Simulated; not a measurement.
Input for the program (plane-wave DFT, PAW):

```yaml
crystal:
  lattice:
    - [-1.4693764922, 1.7981333932, 4.4251056973]
    - [1.4693764922, -1.7981333932, 4.4251056973]
    - [1.4693764922, 1.7981333932, -4.4251056973]
  atoms:
    - { symbol: Li, position: [0.3025304489, 0.3025304489, 0.0] }
    - { symbol: Li, position: [0.6974695511, 0.6974695511, 0.0] }
    - { symbol: Pd, position: [0.0, 0.0, 0.0] }
    - { symbol: O, position: [0.1535949381, 0.6535949381, 0.5] }
    - { symbol: O, position: [0.8464050619, 0.3464050619, 0.5] }
basis:
  ecutwfc: 420
kpoints:
  mp_grid: { grid: [12, 12, 12] }
hamiltonian:
  xc: pbe
scf:
  occupations: { method: gaussian, width: 0.02 }
output:
  forces: true
  stress: true
  eigenvalues: true
relax:
  adjacent_minimum: "off"
  f_tol: 0.01
  max_steps: 30
  cell: { stress_tol: 0.1, fix: [volume] }
```

Launched with
```bash
dft run input.yaml --threads 1 --pin off --max-ram 2560MiB --backend cpu --events-out ev --progress --plain --runs-dir out
```

Level of theory: DFT PBE, scalar-relativistic, plane waves, PAW.

Abridged output:

```
Pseudopotentials: kind: paw
Pseudopotential: Li, paw, valence charge 3, recommended cutoff 420 eV (normal)
Pseudopotential: Pd, paw, valence charge 18, recommended cutoff 420 eV (normal)
Pseudopotential: O, paw, valence charge 6, recommended cutoff 420 eV (normal)
Functional definition: PBE
Crystal: 5 atoms, lattice volume = 46.767 Å³
Basis set: ecut = 420 eV, 901 PW (Γ), FFT grids on a1+a3, a2+a3, a3, exchange–correlation on 50×40×72 points (8 copies of the dense FFT grid, shifted against one another)
Bands: 23, of which v1, the nominal top of the filled ones, is band 18 counted from 1 (17 counted from 0)
Symmetry: 8 space group operations
Space group: Immm (ITA 71), of the structure as read, at distance tolerance 3.6e-5 Å
k-points: 280 of 1728
Initial density: superposition of atomic densities (neutral atoms: chi_scale 0, normalization atom), corrected by the library's trained network
Initial wavefunctions: pseudopotential atomic-orbital guess
Functional: x = pbe(κ = 0.804, μ = 0.21951497), c = pbe(β = 0.06672455)
SCF iter   1: F=—  HF=-8518.710331 eV  |F-HF|=—  |Δ(HF+E_count)|=         —  Δρ=3.13e-3  dr2=1.65e-3  ethr=1.77e-3  ⟨swp⟩=6.3  Hψ=28286  notcnv=0
SCF iter   2: F=—  HF=-8518.711889 eV  |F-HF|=—  |Δ(HF+E_count)|=   1.56e-3  Δρ=1.36e-3  dr2=2.63e-4  ethr=4.60e-6  ⟨swp⟩=2.1  Hψ=13168  notcnv=0  defer=232
SCF iter   3: F=—  HF=-8518.712170 eV  |F-HF|=—  |Δ(HF+E_count)|=   2.81e-4  Δρ=1.96e-4  dr2=7.58e-6  ethr=7.29e-7  ⟨swp⟩=2.0  Hψ=9784  notcnv=0  defer=232
SCF iter   4: F=—  HF=-8518.712279 eV  |F-HF|=—  |Δ(HF+E_count)|=   1.09e-4  Δρ=5.26e-5  dr2=3.87e-7  ethr=2.10e-8  ⟨swp⟩=2.0  Hψ=8980  notcnv=0  defer=232
SCF iter   5: F=-8518.712280 eV  HF=-8518.712280 eV  |F-HF|=7.64e-11  |Δ(HF+E_count)|=   9.85e-7  Δρ=9.55e-6  dr2=2.41e-8  ethr=1.07e-9  ⟨swp⟩=2.0  Hψ=9151  notcnv=0  defer=232
SCF iter   6: F=-8518.712280 eV  HF=-8518.712280 eV  |F-HF|=4.87e-10  |Δ(HF+E_count)|=   1.25e-8  Δρ=2.89e-6  dr2=2.29e-9  ethr=6.71e-11  ⟨swp⟩=5.0  Hψ=25842  notcnv=0
SCF 1 converged in 6 iterations: F = -8518.712280 eV  dr2 = 2.29e-9
relax step   1: F+E_penalty+E_count = -8518.71227984 eV  Δ(F+E_penalty+E_count) = +0.000e0 eV  max|allowed force component| = 2.778e-1 eV/Å  Δτ_max = 0.0000 Å  P = +16.108 GPa  Ω = 46.767 Å³  fix = [volume]  reactions: volume +16.108 GPa (6 SCF iters, dr2 threshold 1.00e-7 eV, accepted)
Initial density: handed on by an earlier stage of this run
Initial wavefunctions: those handed on with the density
SCF iter   1: F=—  HF=-8518.716343 eV  |F-HF|=—  |Δ(HF+E_count)|=         —  Δρ=1.59e-3  dr2=5.23e-4  ethr=1.55e-6  ⟨swp⟩=2.0  Hψ=32545  notcnv=0
SCF iter   2: F=—  HF=-8518.716238 eV  |F-HF|=—  |Δ(HF+E_count)|=   1.05e-4  Δρ=5.43e-4  dr2=3.57e-5  ethr=1.45e-6  ⟨swp⟩=2.0  Hψ=9048  notcnv=0
SCF iter   3: F=—  HF=-8518.716343 eV  |F-HF|=—  |Δ(HF+E_count)|=   1.06e-4  Δρ=1.56e-4  dr2=1.58e-6  ethr=9.91e-8  ⟨swp⟩=2.6  Hψ=9555  notcnv=0
SCF iter   4: F=-8518.716344 eV  HF=-8518.716344 eV  |F-HF|=2.99e-8  |Δ(HF+E_count)|=   1.10e-6  Δρ=2.67e-5  dr2=1.07e-7  ethr=4.38e-9  ⟨swp⟩=2.2  Hψ=11452  notcnv=0
SCF iter   5: F=-8518.716344 eV  HF=-8518.716344 eV  |F-HF|=9.59e-10  |Δ(HF+E_count)|=   1.82e-8  Δρ=3.88e-6  dr2=3.10e-9  ethr=2.98e-10  ⟨swp⟩=2.2  Hψ=9738  notcnv=0
SCF iter   6: F=-8518.716344 eV  HF=-8518.716344 eV  |F-HF|=7.28e-12  |Δ(HF+E_count)|=  2.89e-10  Δρ=6.61e-7  dr2=1.16e-10  ethr=8.60e-12  ⟨swp⟩=1.0  Hψ=16624  notcnv=0
SCF 2 converged in 6 iterations: F = -8518.716344 eV  dr2 = 1.16e-10
relax step   2: F+E_penalty+E_count = -8518.71634440 eV  Δ(F+E_penalty+E_count) = -4.065e-3 eV  max|allowed force component| = 1.043e-1 eV/Å  Δτ_max = 0.0070 Å  P = +15.488 GPa  Ω = 46.767 Å³  fix = [volume]  reactions: volume +15.488 GPa (6 SCF iters, dr2 threshold 5.00e-7 eV, accepted)
Basis set: ecut = 420 eV, 899 PW (Γ), FFT grids on a1+a3, a2+a3, a3, exchange–correlation on 50×40×72 points (8 copies of the dense FFT grid, shifted against one another)
SCF iter   1: F=—  HF=-8518.717009 eV  |F-HF|=—  |Δ(HF+E_count)|=         —  Δρ=9.89e-4  dr2=2.23e-4  ethr=6.45e-7  ⟨swp⟩=2.0  Hψ=32254  notcnv=0
SCF iter   2: F=—  HF=-8518.717071 eV  |F-HF|=—  |Δ(HF+E_count)|=   6.18e-5  Δρ=3.31e-4  dr2=1.63e-5  ethr=6.20e-7  ⟨swp⟩=2.0  Hψ=8642  notcnv=0
SCF iter   3: F=—  HF=-8518.717071 eV  |F-HF|=—  |Δ(HF+E_count)|=   9.47e-8  Δρ=9.18e-5  dr2=6.55e-7  ethr=4.54e-8  ⟨swp⟩=2.6  Hψ=9200  notcnv=0
SCF iter   4: F=-8518.717071 eV  HF=-8518.717071 eV  |F-HF|=1.47e-8  |Δ(HF+E_count)|=   3.29e-7  Δρ=1.89e-5  dr2=5.49e-8  ethr=1.82e-9  ⟨swp⟩=2.4  Hψ=11435  notcnv=0
SCF iter   5: F=-8518.717071 eV  HF=-8518.717071 eV  |F-HF|=1.87e-10  |Δ(HF+E_count)|=   8.54e-9  Δρ=2.73e-6  dr2=1.23e-9  ethr=1.52e-10  ⟨swp⟩=2.1  Hψ=9276  notcnv=0
SCF iter   6: F=-8518.717071 eV  HF=-8518.717071 eV  |F-HF|=5.46e-12  |Δ(HF+E_count)|=  2.40e-10  Δρ=3.90e-7  dr2=4.43e-11  ethr=3.42e-12  ⟨swp⟩=1.0  Hψ=19028  notcnv=0
SCF 3 converged in 6 iterations: F = -8518.717071 eV  dr2 = 4.43e-11
relax step   3: F+E_penalty+E_count = -8518.71707130 eV  Δ(F+E_penalty+E_count) = -7.269e-4 eV  max|allowed force component| = 9.872e-3 eV/Å  Δτ_max = 0.0043 Å  P = +15.123 GPa  Ω = 46.767 Å³  fix = [volume]  reactions: volume +15.123 GPa (6 SCF iters, dr2 threshold 5.00e-7 eV, accepted)
Basis set: ecut = 420 eV, 899 PW (Γ), FFT grids on a1+a3, a2+a3, a3, exchange–correlation on 48×40×72 points (8 copies of the dense FFT grid, shifted against one another)
Initial wavefunctions: pseudopotential atomic-orbital guess (no wavefunctions were taken with the density)
SCF iter   1: F=—  HF=-8518.717034 eV  |F-HF|=—  |Δ(HF+E_count)|=         —  Δρ=1.11e-4  dr2=1.90e-7  ethr=1.89e-7  ⟨swp⟩=3.0  Hψ=43689  notcnv=0
SCF iter   2: F=—  HF=-8518.717039 eV  |F-HF|=—  |Δ(HF+E_count)|=   5.35e-6  Δρ=5.54e-5  dr2=4.52e-8  ethr=5.27e-10  ⟨swp⟩=2.0  Hψ=10360  notcnv=0
SCF iter   3: F=—  HF=-8518.717053 eV  |F-HF|=—  |Δ(HF+E_count)|=   1.37e-5  Δρ=3.81e-6  dr2=2.21e-9  ethr=1.26e-10  ⟨swp⟩=2.0  Hψ=9743  notcnv=0
SCF iter   4: F=-8518.717053 eV  HF=-8518.717053 eV  |F-HF|=1.08e-9  |Δ(HF+E_count)|=   3.56e-8  Δρ=8.33e-7  dr2=8.63e-11  ethr=6.13e-12  ⟨swp⟩=2.1  Hψ=9199  notcnv=0
SCF iter   5: F=-8518.717053 eV  HF=-8518.717053 eV  |F-HF|=5.09e-11  |Δ(HF+E_count)|=   1.06e-9  Δρ=1.99e-7  dr2=4.22e-12  ethr=1.00e-12  ⟨swp⟩=1.0  Hψ=6440  notcnv=0
SCF iter   6: F=-8518.717053 eV  HF=-8518.717053 eV  |F-HF|=1.82e-12  |Δ(HF+E_count)|=  5.28e-11  Δρ=4.48e-8  dr2=6.78e-13  ethr=1.00e-12  ⟨swp⟩=2.0  Hψ=19040  notcnv=0
SCF 4 converged in 6 iterations: F = -8518.717053 eV  dr2 = 6.78e-13
SCF converged after 6 iterations
Free energy (F): -8518.717053 eV
Harris-Foulkes:  -8518.717053 eV  (|F-HF|=1.82e-12)
Internal energy: -8518.717053 eV  (E = F + TS)
E sigma→0 (E₀):  -8518.717053 eV
Fermi energy:    10.343857 eV
--- Per-component energies (eV) ---
  E_band       = -433.157732
  E_kinetic    = 914.678932
  E_local      = -3472.362934  (includes V_loc(G=0)·N_el)
  E_nonlocal   = 248.367133
  E_hartree    = 1366.498288
  E_xc         = -340.248021
  E_vxc        = -431.019662  (∫ρ·V_xc dr)
  E_paw        = -4108.602379  (= ΣΔE_a)
  E_vpaw       = -425.823054  (= ΣTr[D̂ρ^β])
  E_aug_tail   = 0.005229  (compensation charges beyond the density's cutoff)
  E_ewald      = -3127.053300
  E_smearing   =  0.000000  (= −TS)
--- Forces (eV/Å), atoms counted from 1 ---
  atom   1  Li     0.00000000     0.00000000     0.00984888
  atom   2  Li     0.00000000     0.00000000    -0.00984888
  atom   3  Pd     0.00000000     0.00000000     0.00000000
  atom   4  O      0.00000000     0.00000000    -0.00040447
  atom   5  O      0.00000000     0.00000000     0.00040447
--- Stress (GPa, compression-positive) ---
       15.151152       0.000000       0.000000
        0.000000      15.073076       0.000000
        0.000000       0.000000      15.141539
  P = ⅓ Tr σ = 15.1219 GPa (151.219 kbar)
--- Band table (eV; the first three rows and the last of 280) ---
  k-point 0: bands = ["-74.6888", "-40.6932", "-40.6548", "-39.8718", "-34.2447", "-34.1171", "-9.0456", "-7.8458", "2.9836", "3.5489", "4.4727", "6.6980", "6.7241", "7.3159", "7.3722", "8.1747", "8.2653", "9.1358", "11.5405", "13.2864", "16.0533", "21.1784", "21.2064"]
  k-point 1: bands = ["-74.6882", "-40.6920", "-40.6629", "-39.8717", "-34.2394", "-34.1203", "-8.9948", "-7.8911", "3.1059", "3.6108", "4.5427", "6.3445", "6.6539", "7.2140", "7.2177", "8.3380", "8.4747", "9.0917", "11.5742", "13.4662", "16.3600", "19.9850", "22.0146"]
  k-point 2: bands = ["-74.6868", "-40.6886", "-40.6850", "-39.8716", "-34.2248", "-34.1289", "-8.8526", "-8.0127", "3.4512", "3.7735", "4.7596", "5.8535", "5.8772", "6.8330", "7.5599", "8.6373", "8.7501", "8.9503", "11.6681", "13.7759", "17.1544", "19.2101", "21.2826"]
  k-point 279: bands = ["-74.6888", "-40.6940", "-40.6548", "-39.8718", "-34.2424", "-34.1179", "-8.6213", "-8.3540", "3.8303", "3.8975", "5.1131", "5.6780", "6.3162", "6.4395", "6.7435", "7.6242", "8.1788", "9.5712", "12.2475", "14.6898", "16.4207", "21.5106", "22.3537"]
--- Relaxed structure (3 steps of the walk, 3 accepted, 1 SCFs on fresh bases) ---
  F+E_penalty+E_count = -8518.71705309 eV   max|allowed force component| = 9.849e-3 eV/Å   (the final SCF, on the basis selected at the relaxed cell)
  cell:  # Å, volume = 46.7669 Å³
    - [-1.47641673, 1.79420912, 4.41363710]
    - [1.47641673, -1.79420912, 4.41363710]
    - [1.47641673, 1.79420912, -4.41363710]
  atoms:
    - { symbol: Li, position: [0.30295582, 0.30295582, 0.0] }
    - { symbol: Li, position: [0.69704417, 0.69704417, 0.0] }
    - { symbol: Pd, position: [0.0, 0.0, 0.0] }
    - { symbol: O, position: [0.15486929, 0.65486929, 0.49999999] }
    - { symbol: O, position: [0.84513070, 0.34513070, 0.5] }
```

The relaxation met its thresholds.

The PBE fixed-volume relaxation behind this (5 atoms in its input) took 56 s on one thread (processor not recorded). The program was a development build.
